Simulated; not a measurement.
**CrB2 under changes of volume**

One of the cells (7.817 Å³/atom); the others are scaled copies at fixed shape and fractional positions:

```
CELL_PARAMETERS angstrom
2.97000 0.00000 0.00000
-1.48500 2.57210 0.00000
0.00000 0.00000 3.07000
ATOMIC_POSITIONS crystal
Cr 0.00000 0.00000 0.00000
B 0.66667 0.33333 0.50000
B 0.33333 0.66667 0.50000
```

| Property | Result |
| --- | --- |
| Program | unnamed code |
| Functional | RPBE |
| Potentials or basis | built-in PAW |
| Cutoff | 420 eV (not typed: the program's choice for these potentials) |
| k mesh | 10 × 10 × 9 |
| Occupations | fermi-dirac, width 0.05 eV |
| Spin | collinear spin, ferromagnetic start |
| Starting moments | [3.0, 0.0, 0.0] μB |

```csv
volume (Å³/atom),energy over the lowest point (meV/atom),pressure (GPa),moment (μB per cell)
7.348,?,?,?
7.505,12.50,12.0,1.12
7.661,3.66,6.4,1.23
7.817,0.00,1.3,1.33
7.974,1.26,-3.0,1.44
8.130,5.72,-6.3,1.62
8.286,13.73,-9.9,1.71
```

Question: What does the run at 7.348 Å³/atom give?

Answer: Energy over the lowest point 27.18 meV/atom; pressure 18.3 GPa; moment 1.02 μB per cell.

Worked out: A Birch-Murnaghan fit of order 3 (a polynomial in V^(-2/3)) to the other rows has its minimum at 7.86 Å³/atom with B0 = V·E''(V) = 221 GPa (rough, since the energies scatter) at fixed shape and positions, which overstates the stiffness. It gives 27.81 meV/atom at 7.348 Å³/atom, against the run's 27.18, and -dE/dV = 19.3 GPa, against 18.3. A parabola through the other rows of the moment, of slope 0.597 μB per Å³/atom there, extrapolates to 1.02 μB, against the run's 1.02.

Energies are extrapolated to zero smearing.

Caveats: a cell with one magnetic atom can't hold antiferromagnetic order, which such compounds often take; the PAW data sets come from PBE, with cores solved anew for the run's functional, which leaves a small shift of forces and pressure.

Time and hardware: 7 timed runs behind this (RPBE single point; inputs of 3 atoms) needed 2.9 to 7.2 s of wall time each (median 3.4 s), on 2 threads of Intel Xeon at 2.7 GHz. Launch command: `dft run input.yaml --threads 2 --pin off --max-ram 5632MiB --backend cpu --events-out ev --progress --plain --runs-dir out`. The hosts were shared with other jobs. The program was a development build.
